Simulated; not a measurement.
## TiAs: equation of state with r2SCAN

TiAs:

```
As Ti
1.0
     3.68019    0.00000    0.00000
    -1.84009    3.18714    0.00000
     0.00000    0.00000    6.02367
As Ti
2 2
Direct
  0.33333 0.66667 0.25000
  0.66667 0.33333 0.75000
  0.00000 0.00000 0.00000
  0.00000 0.00000 0.50000
```

The cell is a database's computed one.

| Quantity | Value |
| --- | --- |
| Program | unnamed code |
| Task | equation of state |
| Functional | r2SCAN |
| Potentials or basis | built-in PAW |
| Cutoff | 500 eV |
| Density cutoff | 2000 eV |
| k mesh | 8 × 8 × 5 |
| Occupations | fermi-dirac, width 0.05 eV |
| Spin | no spin polarisation |

The equilibrium volume is 17.64 Å³/atom, the bulk modulus at fixed shape and positions is 126 GPa and the pressure derivative of the bulk modulus is 4.2.

Energy against volume, from the lowest point:
```
volume (Å³/atom)  energy (meV/atom)
          16.603              26.91
          16.957              11.32
          17.310               2.58
          17.663               0.00
          18.017               2.98
          18.370              10.95
          18.723              23.43
```

All runs of the series together: 2.4 min on 2 threads of Intel(R) Xeon(R) Processor @ 2.50GHz (Skylake/Cascade Lake) (shared host).

Caveat: the cell was scaled at fixed shape and fractional positions, which overstates the stiffness of a crystal with free parameters, most of all of layers and chains; the PAW data sets were made with another functional, which shifts forces and pressure a little.
